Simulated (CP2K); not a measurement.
Cu3N:

```
Cu N
1.0
     3.80700    0.00000    0.00000
     0.00000    3.80700    0.00000
     0.00000    0.00000    3.80700
Cu N
3 1
Direct
  0.00000 0.00000 0.50000
  0.00000 0.50000 0.00000
  0.50000 0.00000 0.00000
  0.00000 0.00000 0.00000
```

Base run:

* Program: CP2K 2026.2
* Functional: PBE
* Dispersion: D2
* Potentials or basis: POTENTIAL_UZH Cu GTH-PBE-q11, N GTH-PBE-q5; TZVP-MOLOPT-PBE-GTH basis
* Density cutoff: 6123 eV
* k mesh: 7 × 7 × 7
* Occupations: fermi-dirac, width 0.05 eV
* Spin: no spin polarisation

Its results: band gap on the k mesh 1.01 eV, indirect (least direct gap 1.38 eV); pressure 0.5 GPa.

**Question.** After a change of settings the same cell gave: band gap on the k mesh 1.01 eV, indirect (least direct gap 1.38 eV); pressure -0.8 GPa. Which change was it?
A. dispersion from D2 to rVV10
B. dispersion from D2 to D3
C. dispersion from D2 to none

**Answer.** B.

Caveats: an odd mesh through Γ misses points on the zone boundary, where band edges often lie; the basis of atomic orbitals isn't converged, which shifts pressures, moduli and gaps.

Run times: 6 timed runs behind this (inputs of 4 atoms) took 2.1 to 2.4 min of wall time each (median 2.1 min), on one thread of Arm Neoverse V2. Among them: PBE+D2 single point, 2.1 min; PBE+D4 single point, 2.1 min. The times give a sense of scale, and aren't a controlled comparison. The hosts were shared with other jobs.
